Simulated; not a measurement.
**Yb$_{3}$SnO: settings compared**

Launch command:

```bash
dft run input.yaml --threads 1 --pin off --max-ram 2560MiB --backend cpu --events-out ev --progress --plain --runs-dir out
```

Input:

```yaml
crystal:
  lattice:
    - [4.797625, 0.0, 0.0]
    - [0.0, 4.797625, 0.0]
    - [0.0, 0.0, 4.797625]
  atoms:
    - { symbol: Sn, position: [0.0, 0.0, 0.0] }
    - { symbol: O, position: [0.5, 0.5, 0.5] }
    - { symbol: Yb, position: [0.0, 0.5, 0.5] }
    - { symbol: Yb, position: [0.5, 0.0, 0.5] }
    - { symbol: Yb, position: [0.5, 0.5, 0.0] }
  symmetry: { tolerance: 0.0003 }
kpoints:
  mp_grid: { grid: [4, 4, 4], shift: [0, 0, 0] }
magnetization:
  spin_polarized: false
scf:
  occupations: { method: fermi_dirac }
hamiltonian:
  pseudopotentials: { kind: paw }
  xc: r2scan
basis:
  ecutwfc: 500
output:
  forces: true
  stress: true
  eigenvalues: true
```

Origin of the cell: a database entry, scaled a little.

The smearing width isn't typed, so it takes its default of 0.1 eV.

Output of this run (shortened):

```
Pseudopotentials: kind: paw
Pseudopotential: Sn, paw, valence charge 14, recommended cutoff 500 eV (meta_gga), Sn.paw
Pseudopotential: O, paw, valence charge 6, recommended cutoff 500 eV (meta_gga), O.paw
Pseudopotential: Yb, paw, valence charge 24, recommended cutoff 500 eV (meta_gga), Yb.paw
Functional definition: r2SCAN
  exchange = r2scan_x(k0 = k0, k1 = k1, a1 = a1)
  correlation = r2scan_c
Crystal: 5 atoms, lattice volume = 110.428 Å³
Basis set: ecut = 500 eV, 2801 PW (Γ), exchange–correlation on 144×144×144 points (64 copies of the dense FFT grid, shifted against one another)
Bands: 56, of which v1, the nominal top of the filled ones, is band 46 counted from 1 (45 counted from 0)
Symmetry: 48 space group operations
[… 11 lines left out …]
Initial density: superposition of atomic densities (neutral atoms: chi_scale 0, normalization atom), corrected by the library's trained network
Functional: x = r2scan, c = r2scan; τ floored in thin density (d = 2e-4 eV/Å³)
SCF iter   1: F=—  HF=-48031.093876 eV  Δρ=3.39e-2  dr2=1.02e0  dr2_τ=6.36e-2
SCF iter   2: F=—  HF=-48033.415239 eV  Δρ=1.83e-1  dr2=2.93e1  dr2_τ=6.95e-2  defer=13  recentre
SCF iter   3: F=—  HF=-48031.097198 eV  Δρ=1.96e-2  dr2=3.44e-1  dr2_τ=1.53e-3
SCF iter   4: F=—  HF=-48031.031264 eV  Δρ=3.91e-3  dr2=1.78e-2  dr2_τ=8.58e-4  defer=7
SCF iter   5: F=—  HF=-48031.031538 eV  Δρ=1.72e-3  dr2=5.37e-3  dr2_τ=3.14e-4  defer=7
[… 2 lines left out …]
SCF iter   8: F=—  HF=-48031.031041 eV  Δρ=6.48e-4  dr2=3.97e-4  dr2_τ=5.97e-7  defer=7
SCF iter   9: F=—  HF=-48031.031002 eV  Δρ=7.14e-5  dr2=6.48e-6  dr2_τ=3.25e-7  defer=7
SCF iter  10: F=—  HF=-48031.031003 eV  Δρ=6.41e-5  dr2=5.04e-6  dr2_τ=6.41e-8  defer=7
SCF iter  11: F=—  HF=-48031.031003 eV  Δρ=1.11e-5  dr2=1.24e-7  dr2_τ=7.93e-9  defer=7
SCF iter  12: F=-48031.031003 eV  HF=-48031.031003 eV  Δρ=1.05e-5  dr2=8.45e-8  dr2_τ=2.37e-9
SCF 1 converged in 12 iterations: F = -48031.031003 eV  dr2 = 8.45e-8
SCF converged after 12 iterations
Free energy (F): -48031.031003 eV
Harris-Foulkes:  -48031.031003 eV  (|F-HF|=1.22e-7)
Internal energy: -48030.882019 eV  (E = F + TS)
E sigma→0 (E₀):  -48030.956511 eV
Entropy (-TS):   -0.148984 eV (-29.797 meV/atom)
Fermi energy:    14.398009 eV
--- Per-component energies (eV) ---
  E_band       = 201.223802
  E_kinetic    = 1440.100897
  E_local      = -18643.594581  (includes V_loc(G=0)·N_el)
  E_nonlocal   = 1645.472454
  E_hartree    = 8325.082016
  E_xc         = -934.906606
  E_vxc        = -904.015738  (∫ρ·V_xc dr)
  E_paw        = -26410.554063  (= ΣΔE_a)
  E_vpaw       = -42.801798  (= ΣTr[D̂ρ^β])
  E_aug_tail   = 0.000985  (compensation charges beyond the density's cutoff)
  E_vtau       = 55.848893  (kinetic-family band-sum trace: ∫τ·v_τ [+ j·A + Jᵃ·Aᵃ] dr)
  E_ewald      = -13455.734119
  E_core_change = 3.250998  (= ΣΔE_core)
  E_smearing   = -0.148984  (= −TS)
  Σ components = -48031.031003   (vs F -48031.031003, Δ=0.00e0)
--- Forces (eV/Å), atoms counted from 1 ---
  atom   1  Sn    -0.000000     0.000000    -0.000000
  atom   2  O      0.000000    -0.000000    -0.000000
  atom   3  Yb     0.000000     0.000000    -0.000000
  atom   4  Yb    -0.000000    -0.000000     0.000000
  atom   5  Yb    -0.000000    -0.000000     0.000000
  max |Σ_I F_I| component: 0.0 eV/Å
--- Stress (GPa, compression-positive) ---
       -1.736173       0.000000       0.000000
        0.000000      -1.736173       0.000000
        0.000000       0.000000      -1.736173
  P = ⅓ Tr σ = -1.7362 GPa (-17.362 kbar)
```

The same input was run again with these changes:

1. `scf.occupations.method` fermi_dirac → methfessel_paxton; `scf.occupations.width` default → 0.005; `basis.ecutwfc` 500 → "700 eV"; `hamiltonian.hubbard` default → { sites: [{ species: Yb, l: f, u_eff: 2.0 }], double_counting: fll }
2. `scf.convergence.dr2_threshold` default → 1.0e-11
3. `magnetization` { spin_polarized: false } → { spin_polarized: true, initial_magnetization: 15 }; `scf.max_iter` default → 100; typed moments: none

```json
{"run": "base", "end": "converged", "SCF iterations": "12", "P (GPa)": "-1.74", "max force component (eV/Å)": "0.000", "moment (μB)": "–", "ΔE(σ→0) (meV/atom)": "0"}
{"run": "1", "end": "converged", "SCF iterations": "12", "P (GPa)": "-0.41", "max force component (eV/Å)": "0.000", "moment (μB)": "–", "ΔE(σ→0) (meV/atom)": "–"}
{"run": "2", "end": "converged", "SCF iterations": "17", "P (GPa)": "-1.74", "max force component (eV/Å)": "0.000", "moment (μB)": "–", "ΔE(σ→0) (meV/atom)": "0.00"}
{"run": "3", "end": "converged", "SCF iterations": "34", "P (GPa)": "-1.74", "max force component (eV/Å)": "0.000", "moment (μB)": "0.00", "ΔE(σ→0) (meV/atom)": "0.00"}
```

Energies are compared only where functional, datasets, charge and starting cell are the same.

Caveats of the base run: f shells without a U or exact exchange are poorly placed; no spin polarisation, so a magnetic state may lie lower; no spin-orbit coupling, though heavy elements are present; the k mesh is coarse if the cell is a metal.

Run 3: a starting moment was lost; typed moments were cut to what the open shells hold.

The base run took 14 s of wall time on 1 CPU thread(s) of a shared host, from the program's own first density.
